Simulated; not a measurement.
La₂S₃: do the settings matter for the field gradients?

Cell: a structure deposited in the COD, its atoms then relaxed with r2SCAN in this cell.

Space group Pnma (No. 62); a = 7.6600, b = 4.2200, c = 15.9500 Å.

| site | Wyckoff | site symmetry | x | y | z |
| --- | --- | --- | --- | --- | --- |
| La1 | 4c | .m. | 0.1477 | 0.2500 | 0.2049 |
| La5 | 4c | .m. | 0.7639 | 0.2500 | 0.5441 |
| S9 | 4c | .m. | 0.0138 | 0.2500 | 0.3908 |
| S13 | 4c | .m. | 0.1463 | 0.2500 | 0.7802 |
| S17 | 4c | .m. | 0.3708 | 0.2500 | 0.5668 |

One atom of each set is listed.

Reference run. Method: Kohn–Sham DFT, r2SCAN, plane waves and PAW, scalar-relativistic, 500 eV cutoff, Γ-centred 4×7×2 k-points, Fermi–Dirac smearing 0.02 eV.

Question: The input is changed as follows: `hamiltonian.hubbard`: not typed → {sites: [{species: La, l: f, u_eff: 6.0}], double_counting: fll}; `basis.ecutwfc`: not typed → 450 eV. What happens to V_zz (10²¹ V/m²) and η?

Answer: 

| site | V_zz reference | η reference | V_zz changed | η changed |
| --- | --- | --- | --- | --- |
| La1 | -7.58 | 0.48 | -7.59 | 0.45 |
| La5 | -4.95 | 0.43 | -5.18 | 0.44 |
| S9 | -3.73 | 0.20 | -3.76 | 0.24 |
| S13 | 3.38 | 0.76 | 3.78 | 0.77 |
| S17 | -2.32 | 0.98 | 2.57 | 1.00 |

The largest change of V_zz along a kept axis is on S13, from 3.38 to 3.78. In per cent, |V_zz| changes by 0 to +5 on La, +1 to +12 on S (all sites that start above 0.5, bar those whose gradient vanishes or changes sign or whose main axis turns by over 40°). On S17 the largest principal value lies along another axis in the second run, so the two V_zz can't be compared directly. New warnings: cutoff below recommended. In the changed run the cutoff of 450 eV lies below the one recommended for these PAW files, so its values aren't converged ones.

On the reference run: Without spin–orbit coupling (the program notes it for La) the gradients can shift by some per cent, and by up to a factor of two, as the program warns.

Of two timed runs behind this (inputs of 20 atoms), the shorter took 29 s of wall time and the longer 89 s, on 4 threads of AMD EPYC 9R45 (Zen 5). Launch command: `dft run input.yaml --threads 4 --pin off --max-ram 8192MiB --backend cpu --events-out ev --progress --plain --runs-dir out`. The hosts were shared, and the program was a development build.
